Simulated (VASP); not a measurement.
# Nb3Si (Pm-3m) in VASP: single point with PBE

Aim: the single point of Nb3Si with PBE.

All numbers are computed with VASP 6.6.1; they aren't measurements. Logs are shortened: lines on timing, memory, paths and dates and some standing lists are left out, and cuts for length are marked.

## (1) The crystal as given

The structure is cubic, space group Pm-3m (No. 221). Conventional cell: a = 4.220 Å, b = 4.220 Å, c = 4.220 Å, α = 90.00°, β = 90.00°, γ = 90.00°. Around Nb (site symmetry 4/mmm) lie 8 Nb at 2.98 Å and 4 Si at 2.98 Å. Si (site symmetry m-3m) has 12 Nb at 2.98 Å as nearest neighbours.

## (2) Single point, PBE

Contents of INCAR:

```
ALGO     = Normal         # electronic algorithm
EDIFF    = 1E-6           # SCF threshold, eV
ENCUT    = 520            # plane-wave cutoff, eV
GGA      = PE             # functional
ISIF     = 2              # what is computed and relaxed
ISMEAR   = -1             # smearing method
LASPH    = T              # aspherical terms in the spheres
LCHARG   = F              # write CHGCAR
LREAL    = F              # projectors in reciprocal space
LWAVE    = F              # write WAVECAR
NBANDS   = 30             # bands
NELM     = 100            # most SCF steps
PREC     = Accurate       # precision mode
SIGMA    = 0.05           # smearing width, eV
```

Contents of KPOINTS:

```
k-points
0
Gamma
  9 9 9
```

Contents of POSCAR:

```
Nb3Si
1.0
    4.2200000000      0.0000000000      0.0000000000
    0.0000000000      4.2200000000      0.0000000000
    0.0000000000      0.0000000000      4.2200000000
Nb Si
3 1
Direct
    0.0000000000      0.5000000000      0.5000000000
    0.5000000000      0.0000000000      0.5000000000
    0.5000000000      0.5000000000      0.0000000000
    0.0000000000      0.0000000000      0.0000000000
```

Potentials or basis: VASP PAW PBE potentials, release 64 (Nb_sv, Si).

The run is started by

```console
$ cat potpaw_PBE.64/Nb_sv/POTCAR potpaw_PBE.64/Si/POTCAR > POTCAR
$ mpirun -np 1 vasp_std > vasp.out
```

OUTCAR:

```text
EDIFF = 1E-6
   ENCUT = 520
   GGA = PE
   ISIF = 2
   ISMEAR = -1
   LASPH = T
   LREAL = F
   NELM = 100
   PREC = Accurate

 ion  position               nearest neighbor table
   1  0.000  0.500  0.500-   2 2.98   3 2.98   4 2.98   3 2.98   4 2.98   2 2.98   4 2.98   4 2.98
                             2 2.98   3 2.98   3 2.98   2 2.98
   2  0.500  0.000  0.500-   1 2.98   3 2.98   4 2.98   3 2.98   4 2.98   1 2.98   3 2.98   3 2.98
                             1 2.98   4 2.98   4 2.98   1 2.98
   3  0.500  0.500  0.000-   1 2.98   2 2.98   4 2.98   1 2.98   2 2.98   2 2.98   4 2.98   2 2.98
                             1 2.98   4 2.98   1 2.98   4 2.98
   4  0.000  0.000  0.000-   1 2.98   2 2.98   3 2.98   1 2.98   2 2.98   1 2.98   3 2.98   1 2.98
                             2 2.98   3 2.98   2 2.98   3 2.98

  LATTYP: Found a simple cubic cell.
 ALAT       =     4.2200000000

  Lattice vectors:

 A1 = (   4.2200000000,   0.0000000000,   0.0000000000)
 A2 = (   0.0000000000,   4.2200000000,   0.0000000000)
 A3 = (   0.0000000000,   0.0000000000,   4.2200000000)

Analysis of symmetry for initial positions (statically):
=====================================================================
 Subroutine PRICEL returns:
 Original cell was already a primitive cell.

 Routine SETGRP: Setting up the symmetry group for a
 simple cubic supercell.

 Subroutine GETGRP returns: Found 48 space group operations
 (whereof 48 operations were pure point group operations)
 out of a pool of 48 trial point group operations.

The static configuration has the point symmetry O_h .

Analysis of symmetry for dynamics (positions and initial velocities):
=====================================================================
 Subroutine PRICEL returns:
 Original cell was already a primitive cell.

 Routine SETGRP: Setting up the symmetry group for a
 simple cubic supercell.

 Subroutine GETGRP returns: Found 48 space group operations
 (whereof 48 operations were pure point group operations)
 out of a pool of 48 trial point group operations.

The dynamic configuration has the point symmetry O_h .

 Subroutine INISYM returns: Found 48 space group operations
 (whereof 48 operations are pure point group operations),
 and found     1 'primitive' translations

----------------------------------------------------------------------------------------

                                     Primitive cell

  volume of cell :      75.1514

  direct lattice vectors                    reciprocal lattice vectors
     4.220000000  0.000000000  0.000000000     0.236966825  0.000000000  0.000000000
     0.000000000  4.220000000  0.000000000     0.000000000  0.236966825  0.000000000
     0.000000000  0.000000000  4.220000000     0.000000000  0.000000000  0.236966825

  length of vectors
     4.220000000  4.220000000  4.220000000     0.236966825  0.236966825  0.236966825

  position of ions in fractional coordinates (direct lattice)
     0.000000000  0.500000000  0.500000000
     0.500000000  0.000000000  0.500000000
     0.500000000  0.500000000  0.000000000
     0.000000000  0.000000000  0.000000000

  ion indices of the primitive-cell ions
   primitive index   ion index
                 1           1
                 2           2
                 3           3
                 4           4

----------------------------------------------------------------------------------------

 KPOINTS: k-points

Automatic generation of k-mesh.
 Grid dimensions read from file:
 generate k-points for:    9    9    9

 Generating k-lattice:

  Cartesian coordinates                     Fractional coordinates (reciprocal lattice)
     0.026329647  0.000000000  0.000000000     0.111111111  0.000000000  0.000000000
     0.000000000  0.026329647  0.000000000     0.000000000  0.111111111  0.000000000
     0.000000000  0.000000000  0.026329647     0.000000000  0.000000000  0.111111111

  Length of vectors
     0.026329647  0.026329647  0.026329647

  Shift w.r.t. Gamma in fractional coordinates (k-lattice)
     0.000000000  0.000000000  0.000000000

 Subroutine IBZKPT returns following result:
 ===========================================

 Found     35 irreducible k-points:

 Following reciprocal coordinates:
            Coordinates               Weight
  0.000000  0.000000  0.000000      1.000000
  0.111111  0.000000  0.000000      6.000000
  0.222222  0.000000  0.000000      6.000000
  0.333333  0.000000  0.000000      6.000000
  0.444444  0.000000  0.000000      6.000000
  0.111111  0.111111  0.000000     12.000000
[... 16 lines left out ...]
  0.333333  0.333333  0.111111     24.000000
  0.444444  0.333333  0.111111     48.000000
 [... further k-points ...]
   k-points           NKPTS =     35   k-points in BZ     NKDIM =     35   number of bands    NBANDS=     30
   number of dos      NEDOS =    301   number of ions     NIONS =      4
   total plane-waves  NPLWV =  32768
   dimension x,y,z NGX =    32 NGY =   32 NGZ =   32
   dimension x,y,z NGXF=    64 NGYF=   64 NGZF=   64
   ions per type =               3   1
   NGX,Y,Z   is equivalent  to a cutoff of  12.61, 12.61, 12.61 a.u.
   NGXF,Y,Z  is equivalent  to a cutoff of  25.21, 25.21, 25.21 a.u.
 SYSTEM =  unknown system
   PREC   = accura    normal or accurate (medium, high low for compatibility)
   ISTART =      0    job   : 0-new  1-cont  2-samecut
   ICHARG =      2    charge: 1-file 2-atom 10-const
   ISPIN  =      1    spin polarized calculation?
   LNONCOLLINEAR =      F non collinear calculations
   LSORBIT =      F    spin-orbit coupling
   LASPH  =      T    aspherical Exc in radial PAW
   ENCUT  =  520.0 eV  38.22 Ry    6.18 a.u.   7.85  7.85  7.85*2*pi/ulx,y,z
   NELM   =    100;   NELMIN=  2; NELMDL= -5     # of ELM steps
   EDIFF  = 0.1E-05   stopping-criterion for ELM
   LREAL  =      F    real-space projection
   EDIFFG = 0.1E-04   stopping-criterion for IOM
   NSW    =      0    number of steps for IOM
   IBRION =     -1    ionic relax: 0-MD 1-quasi-New 2-CG
   NFREE  =      0    steps in history (QN), initial steepest desc. (CG)
   ISIF   =      2    stress and relaxation
   ISYM   =      2    0-nonsym 1-usesym 2-fastsym
   POTIM  = 0.5000    time-step for ionic-motion
   TEBEG  =    0.0;   TEEND  =   0.0 temperature during run
   PSTRESS=    0.0 pullay stress
   NELECT =      43.0000    total number of electrons
   NUPDOWN=      -1.0000    fix difference up-down
   EMIN   =  10.00;   EMAX   =-10.00  energy-range for DOS
   EFERMI =   0.00;   METHOD = LEGACY
   ISMEAR =    -1;   SIGMA  =   0.05  broadening in eV -4-tet -1-fermi 0-gaus
   EFERMI_NEDOS =   21; number of points for ismear=-14 and -15
   IALGO  =     38    algorithm
   IMIX   =      4    mixing-type and parameters
     AMIX     =   0.40;   BMIX     =  1.00
     AMIX_MAG =   1.60;   BMIX_MAG =  1.00
  volume/ion in A,a.u.               =      18.79       126.79
  Fermi-wavevector in a.u.,A,eV,Ry     =   1.359101  2.568329 25.132092  1.847157
  Thomas-Fermi vector in A             =   2.485878
   LORBIT       =      0    0 simple, 1 ext, 2 COOP (PROOUT), +10 PAW based schemes
   GGA     = PE    functional components
   LHFCALC =     F    Hartree Fock is set to
   AEXX    =    0.0000 exact exchange contribution
   IVDW    =     0    specifies the selected vdW correction
   LEPSILON=     F    determine dielectric tensor
   LRPA    =     F    only Hartree local field effects (RPA)
 non-spin polarized calculation
  energy-cutoff  :      520.00
  volume of cell :       75.15
 maximum number of plane-waves:      2035
 NGX is ok and might be reduce to    32
   NGX = 15   NGY = 15   NGZ = 15

 number of electron      43.0000007 magnetization

 Free energy of the ion-electron system (eV)
  ---------------------------------------------------
  ext. energy  EPLUGINS =         0.00000000
  ---------------------------------------------------
  free energy    TOTEN  =       -36.64945653 eV

  energy without entropy =      -36.60625938  energy(sigma->0) =      -36.62785795

 E-fermi :   9.8378     XC(G=0): -11.7596

 val. band max:        9.8158842292   @ k =   0.3333   0.1111   0.1111
 cond. band min:       9.8551575900   @ k =   0.4444   0.3333   0.1111
 fundamental gap:      0.0392733608
 Fermi energy:         9.8378205584

 k-point     1 :       0.0000    0.0000    0.0000
  band No.  band energies     occupation
      1     -44.9346      2.00000
      2     -44.7452      2.00000
      3     -44.7452      2.00000
      4     -21.2730      2.00000
      5     -21.2730      2.00000
      6     -21.2730      2.00000
[... 22 lines left out ...]
     29      14.4033      0.00000
     30      15.0724      0.00000

 k-point     2 :       0.1111    0.0000    0.0000
  band No.  band energies     occupation
      1     -44.9295      2.00000
      2     -44.7503      2.00000
      3     -44.7452      2.00000
      4     -21.2597      2.00000
      5     -21.2597      2.00000
      6     -21.2534      2.00000
[... 22 lines left out ...]
     29      14.1945      0.00000
     30      14.6110      0.00000

 k-point     3 :       0.2222    0.0000    0.0000
  band No.  band energies     occupation
      1     -44.9153      2.00000
      2     -44.7646      2.00000
      3     -44.7450      2.00000
      4     -21.2228      2.00000
      5     -21.2228      2.00000
      6     -21.1969      2.00000
[... 22 lines left out ...]
     29      13.9142      0.00000
     30      13.9553      0.00000

 k-point     4 :       0.3333    0.0000    0.0000
  band No.  band energies     occupation
      1     -44.8947      2.00000
      2     -44.7854      2.00000
      3     -44.7448      2.00000
      4     -21.1722      2.00000
      5     -21.1722      2.00000
      6     -21.1109      2.00000
[... 22 lines left out ...]
     29      13.4910      0.00000
     30      14.0668      0.00000

 k-point     5 :       0.4444    0.0000    0.0000
  band No.  band energies     occupation
      1     -44.8752      2.00000
      2     -44.8049      2.00000
      3     -44.7447      2.00000
      4     -21.1298      2.00000
      5     -21.1298      2.00000
      6     -21.0198      2.00000
[... 22 lines left out ...]
     29      13.5049      0.00000
     30      14.8151      0.00000
[... 526 lines left out ...]
     29      13.8488      0.00000
     30      14.3214      0.00000

 k-point    22 :       0.4444    0.2222    0.1111
  band No.  band energies     occupation
      1     -44.8572      2.00000
      2     -44.8046      2.00000
      3     -44.7623      2.00000
      4     -21.2103      2.00000
      5     -21.1323      2.00000
      6     -21.0357      2.00000
[... 22 lines left out ...]
     29      13.5200      0.00000
     30      13.9014      0.00000

 k-point    23 :       0.3333    0.3333    0.1111
  band No.  band energies     occupation
      1     -44.8587      2.00000
      2     -44.7922      2.00000
      3     -44.7730      2.00000
      4     -21.2599      2.00000
      5     -21.1380      2.00000
      6     -21.0323      2.00000
[... 22 lines left out ...]
     29      13.5320      0.00000
     30      14.3216      0.00000

 k-point    24 :       0.4444    0.3333    0.1111
  band No.  band energies     occupation
      1     -44.8414      2.00000
      2     -44.8045      2.00000
      3     -44.7776      2.00000
      4     -21.2347      2.00000
      5     -21.1862      2.00000
      6     -21.0323      2.00000
[... 22 lines left out ...]
     29      13.2404      0.00000
     30      14.0224      0.00000

 [... further k-points ...]

------------------------ aborting loop because EDIFF is reached ----------------------------------------

  FORCE on cell =-STRESS in cart. coord.  units (eV):
  Direction    XX          YY          ZZ          XY          YZ          ZX
  --------------------------------------------------------------------------------------
  -------------------------------------------------------------------------------------
  Total       -7.3623795     -7.3623795     -7.3623795      0.0000000      0.0000000      0.0000000
  in kB     -156.9608821   -156.9608821   -156.9608821      0.0000000      0.0000000      0.0000000
  external PRESSURE =    -156.9608821 kB  Pullay stress =       0.0000000 kB

 VOLUME and BASIS-vectors are now :
 -----------------------------------------------------------------------------
  energy-cutoff  :      520.00
  volume of cell :       75.15
      direct lattice vectors                 reciprocal lattice vectors
     4.220000000  0.000000000  0.000000000     0.236966825  0.000000000  0.000000000
     0.000000000  4.220000000  0.000000000     0.000000000  0.236966825  0.000000000
     0.000000000  0.000000000  4.220000000     0.000000000  0.000000000  0.236966825

 POSITION                                       TOTAL-FORCE (eV/Angst)
 -----------------------------------------------------------------------------------
      0.00000      2.11000      2.11000         0.000000      0.000000      0.000000
      2.11000      0.00000      2.11000         0.000000      0.000000      0.000000
      2.11000      2.11000      0.00000         0.000000      0.000000      0.000000
      0.00000      0.00000      0.00000         0.000000      0.000000      0.000000
 -----------------------------------------------------------------------------------
    total drift:                                0.000000     -0.000000     -0.000000

  FREE ENERGIE OF THE ION-ELECTRON SYSTEM (eV)
  ---------------------------------------------------
  free  energy   TOTEN  =       -36.6494565315 eV

  energy  without entropy=      -36.6062593770  energy(sigma->0) =      -36.62785795
```

Run time: 50 s. Hardware: 1 thread of AMD EPYC 7R13 (Zen 3), shared host; peak memory 0.18 GiB.

Results:

* Free energy: -36.6495 eV
* Pressure: -15.7 GPa
* Band gap on the k mesh: none (metal or under the smearing width)

Caveat: so large a pressure means that the cell lies far from this level's equilibrium, or that cutoff or potentials fall short.
